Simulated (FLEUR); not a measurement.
# Ti3InC in FLEUR: convergence with lmax

Input of the first run (lmax 5); the others differ in this setting and in those tied to it:

Contents of inp.xml:

```xml
<?xml version="1.0" encoding="UTF-8" standalone="no"?>
<fleurInput fleurInputVersion="0.39">
   <comment>
      Ti3InC                                                                                              
   </comment>
   <calculationSetup>
      <cutoffs Kmax="4.4" Gmax="13.6" GmaxXC="13.6" numbands="0"/>
      <scfLoop itmax="60" minDistance="0.00001" maxIterBroyd="15" imix="Anderson" alpha="0.05" precondParam="0.0" spinf="2.0" sdNocoIR="T"/>
      <coreElectrons ctail="T" frcor="F" kcrel="0" coretail_lmax="0"/>
      <xcFunctional name="vwn" relativisticCorrections="F"/>
      <magnetism jspins="1"/>
      <soc l_soc="F" theta="0.0" phi="0.0" spav="F"/>
      <expertModes spex="0" secvar="F"/>
      <geometryOptimization l_f="T" forcealpha="1.0" forcemix="BFGS" epsdisp="0.0005" epsforce="0.0002"/>
      <ldaU l_linMix="F" mixParam="0.05" spinf="1.0"/>
   </calculationSetup>
   <cell>
      <bzIntegration valenceElectrons="61.0" mode="hist" fermiSmearingEnergy="0.00183747">
         <kPointListSelection listName="default-1"/>
         <!-- k-points included here -->
         <xi:include xmlns:xi="http://www.w3.org/2001/XInclude" href="kpts.xml"> </xi:include>
      </bzIntegration>
      <!-- symmetry operations included here -->
      <xi:include xmlns:xi="http://www.w3.org/2001/XInclude" href="sym.xml"> </xi:include>
      <bulkLattice scale="1.0">
         <bravaisMatrix>
            <row-1>    8.0040504252149898     0.0000000000000000     0.0000000000000000</row-1>
            <row-2>    0.0000000000000000     8.0040504252149898     0.0000000000000000</row-2>
            <row-3>    0.0000000000000000     0.0000000000000000     8.0040504252149898</row-3>
         </bravaisMatrix>
      </bulkLattice>
   </cell>
   <atomSpecies>
      <species name="Indium (In)" element="In" atomicNumber="49">
         <mtSphere radius="2.66" gridPoints="879" logIncrement="0.015"/>
         <atomicCutoffs lmax="5" lnonsphr="3"/>
         <electronConfig flipSpins="F">
            <coreConfig>(1s1/2) (2s1/2) (2p1/2) (2p3/2) (3s1/2) (3p1/2) (3p3/2) (3d3/2) (3d5/2)</coreConfig>
            <valenceConfig>(4s1/2) (4p1/2) (4p3/2) (5s1/2) (4d3/2) (4d5/2) (5p1/2) (5p3/2)</valenceConfig>
[... 20 lines left out ...]
         <lo type="SCLO" l="0" n="3" eDeriv="0"/>
         <lo type="SCLO" l="1" n="3" eDeriv="0"/>
         <lo type="SCLO" l="1" n="3" eDeriv="1"/>
         <lo type="SCLO" l="2" n="3" eDeriv="2"/>
         <lo type="SCLO" l="3" n="4" eDeriv="2"/>
      </species>
      <species name="Carbon (C)" element="C" atomicNumber="6">
         <mtSphere radius="1.59" gridPoints="533" logIncrement="0.019"/>
         <atomicCutoffs lmax="5" lnonsphr="3"/>
         <electronConfig flipSpins="F">
            <coreConfig>(1s1/2)</coreConfig>
            <valenceConfig>(2s1/2) (2p1/2) (2p3/2)</valenceConfig>
            <stateOccupation state="(2p1/2)" spinUp="0.333333" spinDown="0.333333"/>
            <stateOccupation state="(2p3/2)" spinUp="0.666667" spinDown="0.666667"/>
         </electronConfig>
         <energyParameters s="2" p="2" d="3" f="4"/>
         <lo type="SCLO" l="0" n="2" eDeriv="2"/>
         <lo type="SCLO" l="1" n="2" eDeriv="2"/>
         <lo type="SCLO" l="2" n="3" eDeriv="2"/>
      </species>
   </atomSpecies>
   <atomGroups>
      <atomGroup species="Indium (In)">
         <relPos label="                   1">.0000000000 .0000000000 .0000000000</relPos>
         <force calculate="T" relaxXYZ="TTT"/>
      </atomGroup>
      <atomGroup species="Titanium (Ti)">
         <relPos label="                   2">.0000000000 1.000/2.000 1.000/2.000</relPos>
         <relPos label="                   3">1.000/2.000 .0000000000 1.000/2.000</relPos>
         <relPos label="                   4">1.000/2.000 1.000/2.000 .0000000000</relPos>
         <force calculate="T" relaxXYZ="TTT"/>
      </atomGroup>
      <atomGroup species="Carbon (C)">
         <relPos label="                   5">1.000/2.000 1.000/2.000 1.000/2.000</relPos>
         <force calculate="T" relaxXYZ="TTT"/>
      </atomGroup>
   </atomGroups>
   <output dos="F" band="F" slice="F">
      <checks vchk="F" cdinf="F"/>
      <bandDOS minEnergy="-.5*Htr" maxEnergy="0.5*Htr" sigma="0.015" storeEVData="T"/>
      <vacuumDOS vacdos="F" integ="F" star="F" nstars="0" locx1="0.0" locy1="0.0" locx2="0.0" locy2="0.0" nstm="0" tworkf="0.0"/>
      <unfoldingBand unfoldBand="F" supercellX="1" supercellY="1" supercellZ="1"/>
      <plotting iplot="0" polar="F">
         <plot TwoD="T" vec1="  1.0  0.0  0.0" vec2="  0.0  1.0  0.0" vec3="  0.0  0.0  1.0" zero="  0.0  0.0  0.0" file="plot"/>
      </plotting>
      <chargeDensitySlicing numkpt="0" minEigenval="0.0" maxEigenval="0.0" nnne="0" pallst="F"/>
      <specialOutput eonly="F"/>
      <moessbauerParams electricFieldGradient="T" isomerShift="T" coreHyperfine="T" valenceHyperfine="T"/>
      <magneticCircularDichroism mcd="F" energyLo="-10.0" energyUp="0.0"/>
   </output>
  <!-- We include the file relax.xml here to enable relaxations (see documentation) -->
  <xi:include xmlns:xi="http://www.w3.org/2001/XInclude" href="relax.xml"> <xi:fallback/> </xi:include>
</fleurInput>
```

File crystal.txt:

```
Ti3InC
&input cartesian=F /
4.2355610800  0.0000000000  0.0000000000
0.0000000000  4.2355610800  0.0000000000
0.0000000000  0.0000000000  4.2355610800
1.8897261246
1.0 1.0 1.0

5
49 0.0000000000  0.0000000000  0.0000000000
22 0.0000000000  0.5000000000  0.5000000000
22 0.5000000000  0.0000000000  0.5000000000
22 0.5000000000  0.5000000000  0.0000000000
6 0.5000000000  0.5000000000  0.5000000000

&kpt div1=5 div2=5 div3=5 gamma=T /
```

Potentials or basis: all-electron, FLAPW.

Command:

```bash
$ inpgen -f crystal.txt -profile fastHighL
$ # inp.xml edited to the form shown
$ fleur_MPI
```

The cell comes from a database or a generator and needn't be the stable form of this composition.

Hardware: 1 thread of Intel(R) Xeon(R) Platinum 8488C (Sapphire Rapids), with other jobs on the host.

**Question.** The values tried are 4, 5, 6, 7, 8, 10, 12, loosest first. From which on does the energy stay within 1 meV/atom of the tightest run that finished?

**Answer.** From 8 on.

```csv
lmax,"energy less the tightest run, at zero smearing (meV/atom)",SCF cycles,CPU time (s),peak memory (GiB)
4,crashed,-,-,-
5,-3.63,20,51,0.07
6,2.71,20,56,0.07
7,1.12,20,62,0.08
8,0.18,20,70,0.08
10,-0.04,20,98,0.09
12,0.00,20,130,0.09
```

The tightest run that finished is the yardstick and may itself not be fully converged.
